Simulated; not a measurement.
**Polymorphs of Si2Mo**

Computed with DFT PBE, scalar-relativistic, plane waves, PAW. All cells share a 420 eV cutoff and Γ-centred k meshes spaced at most about 0.3 Å⁻¹ (about 0.25 or finer for metals, 2π included). No spin polarisation.

The zero of energy is the elements' standard structures at the same level; no fitted shifts are applied.

Temperature and zero-point effects are left out. Only the structures computed here compete, so a lower one can exist.

Invented guesses and database cells were relaxed alike, and ends that match in structure were merged. ΔE counts from the first row. Coordination counts Si atoms around Mo (those within 1.25 times the shortest such distance or 1.15 times the sum of covalent radii; a plus sign parts nearer from farther groups). The ends were matched against large subsets of the Crystallography Open Database and the Materials Project, so a missing match doesn't prove that a structure is unreported.

```csv
#,reached from,type and space group,atoms,Å³/atom,coordination,ΔE (meV/atom),gap on mesh (eV),in databases,checks
1,a cell as deposited in COD,I4/mmm (No. 139),3,13.6,Mo 10,0,0.00,COD,no imaginary mode at Γ (other wave vectors untested)
2,a Materials Project cell,P6_222 (No. 180),9,13.5,Mo 10,27,0.06,Materials Project,-
3,"a relaxed cell, shaken at random and relaxed again",Cmc2_1 (No. 36),6,14.9,Mo 8+1,290,0.00,no match,-
4,ThSi2 type (I4_1/amd),I4_1/amd (No. 141),6,15.4,Mo 8,631,0.00,no match,-
5,random cell,P6/mmm (No. 191),6,16.2,Mo 6,789,0.00,no match,-
6,random cell,P4/mmm (No. 123),3,19.3,Mo 6,933,0.00,no match,-
7,random cell,Pmmm (No. 47),6,24.0,Mo 4,1389,0.00,no match,-
8,beta-cristobalite type (Fd-3m),"anti-beta-cristobalite, Fd-3m (No. 227)",6,52.8,Mo 4,1937,0.00,no match,-
```

The lowest: Space group I4/mmm (No. 139), tetragonal, a = 3.217 Å, c = 7.873 Å. Si is surrounded by 5 Si at 2.60–2.64 Å, 5 Mo at 2.62–2.64 Å and 4 Si at 3.22 Å; Mo is surrounded by 10 Si at 2.62–2.64 Å and 4 Mo at 3.22 Å. Its energy over the elements is −0.49 eV/atom. It is a structure that the Crystallography Open Database (COD) lists.

```
Si Mo
1.0
    -1.60845    1.60845    3.93643
     1.60845   -1.60845    3.93643
     1.60845    1.60845   -3.93643
Si Mo
2 1
Direct
  0.33512 0.33512 0.00000
  0.66488 0.66488 0.00000
  0.00000 0.00000 0.00000
```

The second: Space group P6_222 (No. 180), hexagonal, a = 4.613 Å, c = 6.609 Å. Si has 5 Si at 2.56–2.69 Å, 5 Mo at 2.58–2.68 Å and 4 Si at 3.16–3.22 Å; around Mo lie 10 Si at 2.58–2.68 Å and 4 Mo at 3.19 Å. Counting Si atoms around Mo, the first and the second both have Mo 10. Shaken at random and relaxed again, row 6 falls into row 3, 0.64 eV/atom lower, so it is a saddle point or a shallow minimum. Cells without such a test can be saddle points. Some types were kept out of the candidates beforehand, so the set may lack a known form.

The tetragonal ground state agrees with the known stable form of MoSi2, and the hexagonal phase lies only 27 meV/atom higher. Both are built from similar pseudo-hexagonal MoSi2 layers in different stackings, which preserves the tenfold Si environment of Mo and explains their closeness in energy and volume.

Across the set, Mo coordination never increases as the energy rises. Volume grows too, except that row 2 is slightly denser than row 1. The likely reason is that open frameworks give up much of the Mo d–Si p hybridisation, along with Si–Si and Mo–Mo contacts, that binds the dense silicides. Coordination alone does not set the energy, since rows 5 and 6 differ clearly, as do rows 7 and 8. Set against the formation energy of the ground state, rows 4 to 8 lie above the elements, while row 3 remains below them.

The 0.06 eV gap of the hexagonal phase suggests a strongly depleted density of states at the Fermi level, but doesn't establish a semiconductor, as bands may still overlap between the sampled k points.
